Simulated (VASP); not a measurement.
# TlBr (Fm-3m) in VASP: notebook

The runs below take TlBr through single point, with LDA, PBEsol.

All numbers are computed with VASP 6.6.1; they aren't measurements. Logs are shortened: lines on timing, memory, paths and dates and some standing lists are left out, and cuts for length are marked.

## (1) The crystal as given

Symmetry: Fm-3m, No. 225, cubic system. The conventional cell has a = 6.684 Å, b = 6.684 Å, c = 6.684 Å, α = 90.00°, β = 90.00°, γ = 90.00°. Tl (site symmetry m-3m) is surrounded by 6 Br at 3.34 Å. Br (site symmetry m-3m) is surrounded by 6 Tl at 3.34 Å.

The cell comes from a database or a generator and needn't be the stable form of this composition.

## (2) Single point, LDA

Contents of INCAR:

```
SYSTEM = TlBr
ALGO     = Fast           ! electronic algorithm
EDIFF    = 1E-6           ! SCF threshold, eV
ENCUT    = 520            ! plane-wave cutoff, eV
ISIF     = 2              ! what is computed and relaxed
ISMEAR   = 0              ! smearing method
LASPH    = .TRUE.         ! aspherical terms in the spheres
LCHARG   = .FALSE.        ! write CHGCAR
LREAL    = .FALSE.        ! projectors in reciprocal space
LWAVE    = .FALSE.        ! write WAVECAR
NBANDS   = 17             ! bands
NELM     = 100            ! most SCF steps
PREC     = Accurate       ! precision mode
SIGMA    = 0.01           ! smearing width, eV
```

Contents of KPOINTS:

```
k-points
0
G
  4 4 4
  0 0 0
```

Contents of POSCAR:

```
TlBr
1.0
    0.0000000000      3.3420417600      3.3420417600
    3.3420417600      0.0000000000      3.3420417600
    3.3420417600      3.3420417600      0.0000000000
Tl Br
1 1
Direct
    0.0000000000      0.0000000000      0.0000000000
    0.5000000000      0.5000000000      0.5000000000
```

Potentials or basis: VASP PAW LDA potentials, release 64 (Tl_d, Br).

On the command line:

```console
> cat potpaw_LDA.64/Tl_d/POTCAR potpaw_LDA.64/Br/POTCAR > POTCAR
> mpirun -np 1 vasp_std > vasp.out
```

OUTCAR:

```text
SYSTEM = TlBr
   EDIFF = 1E-6
   ENCUT = 520
   ISIF = 2
   ISMEAR = 0
   LASPH = .TRUE.
   LREAL = .FALSE.
   NELM = 100
   PREC = Accurate

 ion  position               nearest neighbor table
   1  0.000  0.000  0.000-   2 3.34   2 3.34   2 3.34   2 3.34   2 3.34   2 3.34
   2  0.500  0.500  0.500-   1 3.34   1 3.34   1 3.34   1 3.34   1 3.34   1 3.34

  LATTYP: Found a face centered cubic cell.
 ALAT       =     6.6840835200

  Lattice vectors:

 A1 = (   0.0000000000,   3.3420417600,   3.3420417600)
 A2 = (   3.3420417600,   0.0000000000,   3.3420417600)
 A3 = (   3.3420417600,   3.3420417600,   0.0000000000)

Analysis of symmetry for initial positions (statically):
=====================================================================
 Subroutine PRICEL returns:
 Original cell was already a primitive cell.

 Routine SETGRP: Setting up the symmetry group for a
 face centered cubic supercell.

 Subroutine GETGRP returns: Found 48 space group operations
 (whereof 48 operations were pure point group operations)
 out of a pool of 48 trial point group operations.

The static configuration has the point symmetry O_h .

Analysis of symmetry for dynamics (positions and initial velocities):
=====================================================================
 Subroutine PRICEL returns:
 Original cell was already a primitive cell.

 Routine SETGRP: Setting up the symmetry group for a
 face centered cubic supercell.

 Subroutine GETGRP returns: Found 48 space group operations
 (whereof 48 operations were pure point group operations)
 out of a pool of 48 trial point group operations.

The dynamic configuration has the point symmetry O_h .

 Subroutine INISYM returns: Found 48 space group operations
 (whereof 48 operations are pure point group operations),
 and found     1 'primitive' translations

----------------------------------------------------------------------------------------

                                     Primitive cell

  volume of cell :      74.6562

  direct lattice vectors                    reciprocal lattice vectors
     0.000000000  3.342041760  3.342041760    -0.149609142  0.149609142  0.149609142
     3.342041760  0.000000000  3.342041760     0.149609142 -0.149609142  0.149609142
     3.342041760  3.342041760  0.000000000     0.149609142  0.149609142 -0.149609142

  length of vectors
     4.726360783  4.726360783  4.726360783     0.259130635  0.259130635  0.259130635

  position of ions in fractional coordinates (direct lattice)
     0.000000000  0.000000000  0.000000000
     0.500000000  0.500000000  0.500000000

  ion indices of the primitive-cell ions
   primitive index   ion index
                 1           1
                 2           2

----------------------------------------------------------------------------------------

 KPOINTS: k-points

Automatic generation of k-mesh.
 Grid dimensions read from file:
 generate k-points for:    4    4    4

 Generating k-lattice:

  Cartesian coordinates                     Fractional coordinates (reciprocal lattice)
    -0.037402285  0.037402285  0.037402285     0.250000000  0.000000000  0.000000000
     0.037402285 -0.037402285  0.037402285     0.000000000  0.250000000  0.000000000
     0.037402285  0.037402285 -0.037402285     0.000000000  0.000000000  0.250000000

  Length of vectors
     0.064782659  0.064782659  0.064782659

  Shift w.r.t. Gamma in fractional coordinates (k-lattice)
     0.000000000  0.000000000  0.000000000

 Subroutine IBZKPT returns following result:
 ===========================================

 Found      8 irreducible k-points:

 Following reciprocal coordinates:
            Coordinates               Weight
  0.000000  0.000000  0.000000      1.000000
  0.250000  0.000000  0.000000      8.000000
  0.500000  0.000000  0.000000      4.000000
  0.250000  0.250000  0.000000      6.000000
  0.500000  0.250000  0.000000     24.000000
 -0.250000  0.250000  0.000000     12.000000
  0.500000  0.500000  0.000000      3.000000
 -0.250000  0.500000  0.250000      6.000000
   k-points           NKPTS =      8   k-points in BZ     NKDIM =      8   number of bands    NBANDS=     17
   number of dos      NEDOS =    301   number of ions     NIONS =      2
   total plane-waves  NPLWV =  46656
   dimension x,y,z NGX =    36 NGY =   36 NGZ =   36
   dimension x,y,z NGXF=    72 NGYF=   72 NGZF=   72
   ions per type =               1   1
   NGX,Y,Z   is equivalent  to a cutoff of  12.66, 12.66, 12.66 a.u.
   NGXF,Y,Z  is equivalent  to a cutoff of  25.33, 25.33, 25.33 a.u.
 SYSTEM =  TlBr
   PREC   = accura    normal or accurate (medium, high low for compatibility)
   ISTART =      0    job   : 0-new  1-cont  2-samecut
   ICHARG =      2    charge: 1-file 2-atom 10-const
   ISPIN  =      1    spin polarized calculation?
   LNONCOLLINEAR =      F non collinear calculations
   LSORBIT =      F    spin-orbit coupling
   LASPH  =      T    aspherical Exc in radial PAW
   ENCUT  =  520.0 eV  38.22 Ry    6.18 a.u.   8.79  8.79  8.79*2*pi/ulx,y,z
   NELM   =    100;   NELMIN=  2; NELMDL= -5     # of ELM steps
   EDIFF  = 0.1E-05   stopping-criterion for ELM
   LREAL  =      F    real-space projection
   EDIFFG = 0.1E-04   stopping-criterion for IOM
   NSW    =      0    number of steps for IOM
   IBRION =     -1    ionic relax: 0-MD 1-quasi-New 2-CG
   NFREE  =      0    steps in history (QN), initial steepest desc. (CG)
   ISIF   =      2    stress and relaxation
   ISYM   =      2    0-nonsym 1-usesym 2-fastsym
   POTIM  = 0.5000    time-step for ionic-motion
   TEBEG  =    0.0;   TEEND  =   0.0 temperature during run
   PSTRESS=    0.0 pullay stress
   NELECT =      20.0000    total number of electrons
   NUPDOWN=      -1.0000    fix difference up-down
   EMIN   =  10.00;   EMAX   =-10.00  energy-range for DOS
   EFERMI =   0.00;   METHOD = LEGACY
   ISMEAR =     0;   SIGMA  =   0.01  broadening in eV -4-tet -1-fermi 0-gaus
   EFERMI_NEDOS =   21; number of points for ismear=-14 and -15
   IALGO  =     68    algorithm
   IMIX   =      4    mixing-type and parameters
     AMIX     =   0.40;   BMIX     =  1.00
     AMIX_MAG =   1.60;   BMIX_MAG =  1.00
  volume/ion in A,a.u.               =      37.33       251.90
  Fermi-wavevector in a.u.,A,eV,Ry     =   1.055349  1.994321 15.153659  1.113762
  Thomas-Fermi vector in A             =   2.190544
   LORBIT       =      0    0 simple, 1 ext, 2 COOP (PROOUT), +10 PAW based schemes
   GGA     = CA    functional components
   LHFCALC =     F    Hartree Fock is set to
   AEXX    =    0.0000 exact exchange contribution
   IVDW    =     0    specifies the selected vdW correction
   LEPSILON=     F    determine dielectric tensor
   LRPA    =     F    only Hartree local field effects (RPA)
 non-spin polarized calculation
 RMM-DIIS sequential band-by-band and
 Gauss-broadening in eV      SIGMA  =   0.01
  energy-cutoff  :      520.00
  volume of cell :       74.66
 maximum number of plane-waves:      2044
   NGX = 17   NGY = 17   NGZ = 17

 number of electron      20.0000001 magnetization

 Free energy of the ion-electron system (eV)
  ---------------------------------------------------
  ext. energy  EPLUGINS =         0.00000000
  ---------------------------------------------------
  free energy    TOTEN  =        -6.44823698 eV

  energy without entropy =       -6.44823698  energy(sigma->0) =       -6.44823698

 E-fermi :   1.1993     XC(G=0):  -8.5005

 val. band max:        1.1249098609   @ k =   0.5000   0.0000   0.0000
 cond. band min:       3.0522514857   @ k =   0.5000   0.0000   0.0000
 fundamental gap:      1.9273416249
 Fermi energy:         1.1992542073

 k-point     1 :       0.0000    0.0000    0.0000
  band No.  band energies     occupation
      1     -12.6624      2.00000
      2      -8.8559      2.00000
      3      -8.8559      2.00000
      4      -8.8559      2.00000
      5      -8.8524      2.00000
      6      -8.8524      2.00000
[... 9 lines left out ...]
     16       9.0869      0.00000
     17       9.5054      0.00000

 k-point     2 :       0.2500    0.0000    0.0000
  band No.  band energies     occupation
      1     -12.5858      2.00000
      2      -8.8690      2.00000
      3      -8.8690      2.00000
      4      -8.8559      2.00000
      5      -8.8400      2.00000
      6      -8.8400      2.00000
[... 9 lines left out ...]
     16      10.0668      0.00000
     17      12.2150      0.00000

 k-point     3 :       0.5000    0.0000    0.0000
  band No.  band energies     occupation
      1     -12.5060      2.00000
      2      -8.8848      2.00000
      3      -8.8848      2.00000
      4      -8.8572      2.00000
      5      -8.8246      2.00000
      6      -8.8246      2.00000
[... 9 lines left out ...]
     16      12.0534      0.00000
     17      12.0535      0.00000

 k-point     4 :       0.2500    0.2500    0.0000
  band No.  band energies     occupation
      1     -12.5774      2.00000
      2      -8.8649      2.00000
      3      -8.8497      2.00000
      4      -8.8436      2.00000
      5      -8.8360      2.00000
      6      -8.8360      2.00000
[... 9 lines left out ...]
     16      11.6335      0.00000
     17      11.7193      0.00000

 k-point     5 :       0.5000    0.2500    0.0000
  band No.  band energies     occupation
      1     -12.5166      2.00000
      2      -8.8605      2.00000
      3      -8.8587      2.00000
      4      -8.8343      2.00000
      5      -8.8206      2.00000
      6      -8.8096      2.00000
[... 9 lines left out ...]
     16      12.5082      0.00000
     17      12.5590      0.00000

 k-point     6 :      -0.2500    0.2500    0.0000
  band No.  band energies     occupation
      1     -12.5248      2.00000
      2      -8.8750      2.00000
      3      -8.8577      2.00000
      4      -8.8475      2.00000
      5      -8.8338      2.00000
      6      -8.8165      2.00000
[... 9 lines left out ...]
     16      11.1266      0.00000
     17      11.8176      0.00000

 k-point     7 :       0.5000    0.5000    0.0000
  band No.  band energies     occupation
      1     -12.5267      2.00000
      2      -8.8740      2.00000
      3      -8.8347      2.00000
      4      -8.8139      2.00000
      5      -8.8139      2.00000
      6      -8.7522      2.00000
[... 9 lines left out ...]
     16      12.9166      0.00000
     17      13.8460      0.00000

 k-point     8 :      -0.2500    0.5000    0.2500
  band No.  band energies     occupation
      1     -12.5085      2.00000
      2      -8.8592      2.00000
      3      -8.8454      2.00000
      4      -8.8454      2.00000
      5      -8.8139      2.00000
      6      -8.7725      2.00000
[... 9 lines left out ...]
     16      12.4533      0.00000
     17      13.8431      0.00000

------------------------ aborting loop because EDIFF is reached ----------------------------------------

  FORCE on cell =-STRESS in cart. coord.  units (eV):
  Direction    XX          YY          ZZ          XY          YZ          ZX
  --------------------------------------------------------------------------------------
  -------------------------------------------------------------------------------------
  Total       -1.0707614     -1.0707614     -1.0707614      0.0000000      0.0000000      0.0000000
  in kB      -22.9793460    -22.9793460    -22.9793460      0.0000000      0.0000000      0.0000000
  external PRESSURE =     -22.9793460 kB  Pullay stress =       0.0000000 kB

 VOLUME and BASIS-vectors are now :
 -----------------------------------------------------------------------------
  energy-cutoff  :      520.00
  volume of cell :       74.66
      direct lattice vectors                 reciprocal lattice vectors
     0.000000000  3.342041760  3.342041760    -0.149609142  0.149609142  0.149609142
     3.342041760  0.000000000  3.342041760     0.149609142 -0.149609142  0.149609142
     3.342041760  3.342041760  0.000000000     0.149609142  0.149609142 -0.149609142

 POSITION                                       TOTAL-FORCE (eV/Angst)
 -----------------------------------------------------------------------------------
      0.00000      0.00000      0.00000         0.000000      0.000000     -0.000000
      3.34204      3.34204      3.34204        -0.000000     -0.000000      0.000000
 -----------------------------------------------------------------------------------
    total drift:                                0.000000      0.000000      0.000000

  FREE ENERGIE OF THE ION-ELECTRON SYSTEM (eV)
  ---------------------------------------------------
  free  energy   TOTEN  =        -6.4482369759 eV

  energy  without entropy=       -6.4482369759  energy(sigma->0) =       -6.44823698
```

Wall time 8.9 s (1 thread of Intel Xeon Platinum 8259CL at 2.50GHz (Skylake/Cascade Lake), shared host); peak memory 0.17 GiB.

What came out:

- Free energy: -6.4482 eV
- Pressure: -2.3 GPa
- Band gap on the k mesh: 1.93 eV, direct

Caveat: spin-orbit coupling is left out, which as a rule narrows the gap of such compounds by several tenths of an eV. A k mesh can miss the band edges.

## (3) Single point, PBEsol

Contents of INCAR:

```
  PREC = Accurate
  ENCUT = 520
  EDIFF = 1E-6
  ISMEAR = 0
  SIGMA = 0.01
  LREAL = F
  LASPH = T
  NELM = 100
  ALGO = Normal
  ISIF = 2
  LWAVE = F
  LCHARG = T
  GGA = PS
  LELF = T
  LVHAR = T
  NBANDS = 17
```

Contents of KPOINTS:

```
regular mesh
0
Gamma
  4 4 4
```

POSCAR is that of step 2.

Potentials or basis: VASP PAW PBE potentials, release 64 (Tl_d, Br).

On the command line:

```console
> cat potpaw_PBE.64/Tl_d/POTCAR potpaw_PBE.64/Br/POTCAR > POTCAR
> mpirun -np 1 vasp_std > vasp.out
```

Run time: 12 s. Hardware: 1 thread of Intel Xeon Platinum 8259CL at 2.50GHz (Skylake/Cascade Lake), shared host; peak memory 0.2 GiB.

It converged, with:

```yaml
Free_energy: -6.0184 eV
Pressure: -1.0 GPa
Band_gap_on_the_k_mesh: 2.05 eV, direct
```

Levels at points of the mesh, in eV from the valence-band top:
| k point | band 7 | band 8 | band 9 | band 10 | band 11 | band 12 | band 13 | band 14 |
| --- | --- | --- | --- | --- | --- | --- | --- | --- |
| (0.00, 0.00, 0.00) | -4.23 | -1.61 | -1.61 | -1.61 | 6.13 | 6.13 | 6.13 | 8.04 |
| (0.50, 0.00, 0.00) | -5.17 | -1.45 | -1.45 | 0.00 | 2.05 | 4.08 | 4.08 | 8.76 |
| (0.50, 0.50, 0.00) | -3.92 | -2.98 | -2.14 | -2.14 | 5.13 | 5.73 | 5.88 | 5.88 |

Caveat: the PAW data sets were made with another functional, which shifts forces and pressure a little; spin-orbit coupling is left out, which as a rule narrows the gap of such compounds by several tenths of an eV. A k mesh can miss the band edges.
